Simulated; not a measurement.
Crystal: TaCuN2.

```
Ta Cu N
1.0
     1.56800    0.90529    5.81267
    -1.56800    0.90529    5.81267
     0.00000   -1.81057    5.81267
Ta Cu N
1 1 2
Cartesian
  0.0000 0.0000 8.7190
  0.0000 0.0000 0.0000
  0.0000 0.0000 15.3629
  0.0000 0.0000 2.0751
```

Base run:

| Item | Value |
| --- | --- |
| Program | unnamed code |
| Functional | PBEsol |
| Potentials or basis | all-electron LAPW, scalar-relativistic |
| Cutoff | 414 eV |
| Density cutoff | 1658 eV |
| Basis error allowed | 0.002 eV/atom |
| k mesh | 10 × 10 × 10 |
| Occupations | fermi-dirac, width 0.05 eV |
| Spin | no spin polarisation |
| Hubbard terms | Cu d U = 2 eV, Ta d U = 2 eV |

Its results: band gap on the k mesh 1.08 eV, indirect (least direct gap 1.80 eV); pressure 19.2 GPa; largest force 6.303 eV/Å.

Q: After a change of settings the same cell gave: band gap on the k mesh 1.20 eV, indirect (least direct gap 1.85 eV); pressure 21.3 GPa; largest force 6.223 eV/Å. Which change was it?
A. potentials or basis from all-electron LAPW, scalar-relativistic to all-electron PAW datasets made for the crystal; hubbard terms from Cu d U = 2 eV, Ta d U = 2 eV to none
B. hubbard terms from Cu d U = 2 eV, Ta d U = 2 eV to none
C. basis error allowed from 0.002 eV/atom to 0.001 eV/atom; hubbard terms from Cu d U = 2 eV, Ta d U = 2 eV to none
D. hubbard terms from Cu d U = 2 eV, Ta d U = 2 eV to Cu d U = 4 eV, Ta d U = 4 eV

A: D.

Caveats: U is the effective U less J, on atomic orbitals that reach past the spheres; spin-orbit coupling is left out, which moves the levels of the heavy elements; forces of over 1 eV/Å show positions far from the minimum, so gaps and moduli don't describe the material at rest.

Not every run made on this cell is shown here.

Run times: 11 timed runs behind this (inputs of 4 atoms) took 46 s to 2.2 min of wall time each (median 1.8 min), on 2 threads of various Arm Neoverse and Intel Xeon processors. Among them: PBEsol single point, 70 s; PBEsol band structure (4 runs), 46 s to 2.2 min each. Launch command: `dft run input.yaml --threads 2 --pin off --max-ram 8192MiB --backend cpu --events-out ev --progress --plain --runs-dir out`. This isn't a like-for-like benchmark. The hosts were shared with other jobs. The program was a development build.
